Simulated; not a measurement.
# TlCl (Fm-3m): levels without and with spin-orbit coupling from a Python script

Aim: the levels without and with spin-orbit coupling, for TlCl (Fm-3m), run from a script.

All numbers are computed with the Python package of the program. The levels of theory stand in the script.

### 1 The system

It takes space group Fm-3m (No. 225, cubic). Conventional cell: a = 6.439 Å, b = 6.439 Å, c = 6.439 Å, α = 90.00°, β = 90.00°, γ = 90.00°. Around Tl (site symmetry m-3m) lie 6 Cl at 3.22 Å. Cl (site symmetry m-3m) has 6 Tl at 3.22 Å in its first shell of neighbours.

No structure file is read: the coordinates are typed or built in the script.

### 2 The script

soc.py reads:

```python
'''What spin-orbit coupling does to the bands of TlCl.'''

import warnings

import dft

warnings.simplefilter('ignore', dft.DeckWarning)

crystal = (
    dft.Lattice.fcc(6.439102)
    .space_group(225)
    .atom('Tl', (0.0, 0.0, 0.0))
    .atom('Cl', (0.5, 0.0, 0.0))
    .primitive()
)

calculation = (
    crystal.calculation()
    .occupations('fixed')
    .functional('pbesol')
    .kpoints(6, 6, 6)
    .band_table()
)
for label, variant in (('scalar-relativistic', calculation), ('spin-orbit', calculation.spin(soc=True))):
    summary = variant.run().report
    zero = summary['band_edges_ev'][0] if summary.get('band_edges_ev') else summary['fermi_energy_ev']
    near = [round(e - zero, 3) for e in summary['eigenvalues_ev'][0] if abs(e - zero) < 3]
    print(label)
    print('  band edges (eV):', [round(e, 3) for e in summary.get('band_edges_ev') or []] or 'none reported')
    print('  levels at k =', summary['kpoints_frac'][0], 'within 3 eV of the zero:', near)
```

### 3 The calls as engine input

The engine receives this input (first run):

```yaml
crystal:
  lattice:
    bravais: fcc
    a: 6.439102
  space_group: 225
  atoms:
    - { symbol: Tl, position: [0.0, 0.0, 0.0] }
    - { symbol: Cl, position: [0.5, 0.0, 0.0] }
  reduce_to_primitive: true
kpoints:
  mp_grid:
    grid: [6, 6, 6]
hamiltonian:
  xc: pbesol
scf:
  occupations:
    method: fixed
output:
  eigenvalues: true
```

### 4 Launch

On the command line:

```sh
$ python soc.py
```

Log:

```text
scalar-relativistic
  band edges (eV): [3.594, 5.873]
  levels at k = [0.0, 0.0, 0.0] within 3 eV of the zero: [-1.84, -1.84, -1.84]
spin-orbit
  band edges (eV): [3.583, 5.645]
  levels at k = [0.0, 0.0, 0.0] within 3 eV of the zero: [-1.978, -1.978, -1.803, -1.803, -1.803, -1.803]
```

It took 3.3 s on 1 thread of Intel Xeon 6975P-C (Granite Rapids), shared host; peak memory 0.52 GiB.

### 5 What changed from run to run

The engine's inputs for the other runs:

Run 2, against run 1:

```diff
@@ -14,0 +15,3 @@
+magnetization:
+  noncollinear: true
+  spin_orbit: true
```

### 6 What each run gave

One row for each of the 2 runs:

| run | spin-orbit | energy (eV/atom) | gap on the mesh (eV) | iterations in all | CPU time (s) |
| --- | --- | --- | --- | --- | --- |
| 1 | not set | -6179.1590 | 2.28 | 6 | 0.41 |
| 2 | yes | -6196.5757 | 2.06 | 7 | 2.1 |

Totals hang on method, basis and potentials, so only like runs compare.

### 7 Results

| quantity | value |
| --- | --- |
| runs compared | 2 |
| gap on the mesh | 2.06 (with spin-orbit coupling) to 2.28 eV (without spin-orbit coupling) |

In words: The gap on the mesh runs from 2.06 eV (with spin-orbit coupling) to 2.28 eV (without spin-orbit coupling). Caveats:
- The structure comes from a database of computed cells and needn't be a stable or known phase.
- Gaps and levels are Kohn-Sham values on a finite set of k-points.
- With spin-orbit coupling each level holds one electron and, with inversion or at time-reversal points, comes in pairs; a window in energy can cut a split set.
